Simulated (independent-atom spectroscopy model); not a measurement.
## Co₄N: photoelectron survey

Material: Co₄N, density 8.124 g/cm³ (from a DFT-relaxed cell). Peak areas are calculated for a homogeneous solid (computed cross sections, dipole angular factors, TPP-2M paths, tabulated binding energies of the elements, no chemical shifts). The TPP-2M gap parameter is set to 0, which shortens the paths if the solid is an insulator. At this photon energy non-dipole terms are ignored and TPP-2M is extrapolated. Listed are full shells bound by more than 14 eV, with kinetic energy above 150 eV and area above 1 % of the strongest (a doublet is listed only if both partners pass the cuts on binding and kinetic energy, and then whole if its stronger partner passes 1 %); Auger lines and the 2s levels of N, O and F are left out, and shallow levels are bands in real solids.

Conditions: photon energy 2984.3 eV, 60° between source and analyser.

```
binding energy (eV)  assignment  relative intensity
               58.9    Co 3p3/2                14.4
               59.9    Co 3p1/2                 7.6
              101.0       Co 3s                15.4
              401.6        N 1s                 4.2
              778.1    Co 2p3/2               100.0
              793.2    Co 2p1/2                52.3
              925.1       Co 2s                79.1
```
